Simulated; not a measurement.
Simulated. Plane-wave DFT: an element X is put into a periodic supercell of the crystal below and the atoms relax. X is one of the candidates, and is told by the neutral defect's formation energy over the elements (uncorrected), its moments where the run had spin, and its relaxed neighbours, eight at most.

```
cell
1.0
     4.2536    0.0000    0.0000
     0.0000    4.2536    0.0000
     0.0000    0.0000    7.1764
La Si Ru
2 2 2
Direct
  0.5000 0.0000 0.6842
  0.0000 0.5000 0.3158
  0.5000 0.0000 0.1659
  0.0000 0.5000 0.8341
  0.0000 0.0000 0.0000
  0.5000 0.5000 0.0000
```

| quantity | value |
| --- | --- |
| host atoms in supercell | 24 |
| functional | PBE |
| wave cutoff | 420 eV |
| k mesh | 3, 3, 3 |
| k shift | 0, 0, 0 mesh steps |
| gaussian smearing | 0.05 eV |
| start displacement | 0.05 angstrom |
| electrons started on | no chosen atoms |
| candidate elements | Li, N, Ti, Cu, Sr, Ba |
| found formation energy | -0.751 eV |
| found largest move from host sites | 0.163 angstrom |

```tsv
supercell vector	supercell times a (host cell vectors)	supercell times b (host cell vectors)	supercell times c (host cell vectors)
A	0	2	0
B	-2	0	0
C	1	-1	1
```

| change element | change kind | change place a (host cell vectors) | change place b (host cell vectors) | change place c (host cell vectors) |
| --- | --- | --- | --- | --- |
| X | interstitial | 0 | 0 | 0.5 |

```csv
found neighbour element,found neighbour distance (angstrom)
La,2.341
La,2.342
La,2.342
La,2.342
```

Which element is X?

N.

Caveats: one random start near the defect, so other minima are possible; the supercell is small.

Wall-clock times: PBE single point (24 atoms), 4.4 s; PBE cell relaxation (6 atoms), 22 s; PBE relaxation (25 atoms), 3.1 min. They ran on 8 threads of Arm Neoverse V1. Launch command: `dft run input.yaml --threads 8 --pin off --max-ram 14336MiB --backend cpu --events-out ev --progress --plain --runs-dir out`. The times give a sense of scale, and aren't a controlled comparison. The machines were shared, and the program was a development build.
